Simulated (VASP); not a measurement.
A run of VASP 6.6.1 is set up as follows.

File INCAR:

```
SYSTEM = TiRh
PREC = Accurate
ENCUT = 520
EDIFF = 1E-6
ISMEAR = 0
SIGMA = 0.15
LREAL = .False.
LASPH = .True.
NELM = 100
ALGO = Fast
ISIF = 2
LWAVE = .False.
LCHARG = .False.
GGA = PS
NBANDS = 20
```

KPOINTS

```
Automatic mesh
0
Gamma
  16 16 16
  0 0 0
```

File POSCAR:

```
TiRh
1.0
    3.1152020000      0.0000000000      0.0000000000
    0.0000000000      3.1152020000      0.0000000000
    0.0000000000      0.0000000000      3.2086580600
Ti Rh
1 1
Direct
    0.5000000000      0.5000000000      0.5000000000
    0.0000000000      0.0000000000      0.0000000000
```

Potentials or basis: VASP PAW PBE potentials, release 64 (Ti_sv, Rh_pv).

The run is started by

```bash
$ cat potpaw_PBE.64/Ti_sv/POTCAR potpaw_PBE.64/Rh_pv/POTCAR > POTCAR
$ mpirun -np 1 vasp_std > vasp.out
```

(1) Predict the band gap on the k mesh.

(2) What does it give for the pressure?

Answers

(1) none (metal or under the smearing width).

(2) -12.8 GPa.

Caveat: the PAW data sets were made with another functional, which shifts forces and pressure a little.

Time and hardware: the PBEsol single point behind this (2 atoms in its input) took 3.8 min of wall time on one MPI rank of AMD EPYC 9R45 (Zen 5). The host was shared with other jobs.
